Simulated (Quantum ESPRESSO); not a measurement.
Runs of Quantum ESPRESSO 7.5 on TiAu. The structure is hexagonal, space group P-6m2 (No. 187). The conventional cell has a = 2.986 Å, b = 2.986 Å, c = 4.554 Å, α = 90.00°, β = 90.00°, γ = 120.00°. Au (site symmetry -6m2) is surrounded by 6 Ti at 2.86 Å and 6 Au at 2.99 Å. Ti (site symmetry -6m2) is surrounded by 6 Au at 2.86 Å and 6 Ti at 2.99 Å. Measurements of this composition are mostly on another form, of space group No. 51.

```tsv
task	level	potentials or basis	cell	cutoff (eV)	form of the LDA correlation	gap on the mesh (eV)	pressure (GPa)	V0 of scaled cells (Å³/atom)	B0 (GPa)
single point	PBE	SSSP 1.3 efficiency PBE	as given	816	-	none	(b)	-	-
band structure	PBEsol	GBRV 1.5 PBEsol	as given	612	-	none	-7.5	-	-
equation of state	PBEsol	GBRV 1.5 PBEsol	as given	612	-	-	-	16.61	(a)
equation of state	PBE	SSSP 1.3 efficiency PBE	as given	816	-	-	-	17.38	131
single point	PBE	SSSP 1.3 efficiency PBE	atoms moved at random, drawn with an rms of 0.05 Å	816	-	none	-1.3	-	-
single point	PBEsol	GBRV 1.5 PBEsol	as given	612	-	none	-7.5	-	-
```

Alike in all rows: no spin polarisation; k mesh 10 × 10 × 6; smearing fermi-dirac 0.05 eV.

Q: Estimate the missing entries.

A: (a) 151; (b) -1.5.

Caveats: the cell was scaled at fixed shape and fractional positions, which overstates the stiffness of a crystal with free parameters, most of all of layers and chains (some runs); spin-orbit coupling is left out, which moves the levels of the heavy elements (some runs).

A k mesh can miss the band edges, and the runs leave out spin-orbit coupling on Au.

A gap of «none» marks a metal or a gap under the smearing width.

The runs don't all hold the same shells in valence.

Wall-clock times with 2 atoms in the input: PBEsol single point, 21 s on 2 MPI ranks; PBEsol band structure, 27 s on 2 MPI ranks; PBEsol equation of state, 2.2 min on 2 MPI ranks; PBE single point (2 runs), 44 s to 5.9 min each on one thread; PBE equation of state, 9.3 min on one thread. They ran on various Arm Neoverse and Intel Xeon processors. Launch command of the longest: `OMP_NUM_THREADS=1 pw.x -in pw.in > pw.out`. This isn't a like-for-like benchmark. The hosts were shared, so the times are rough.
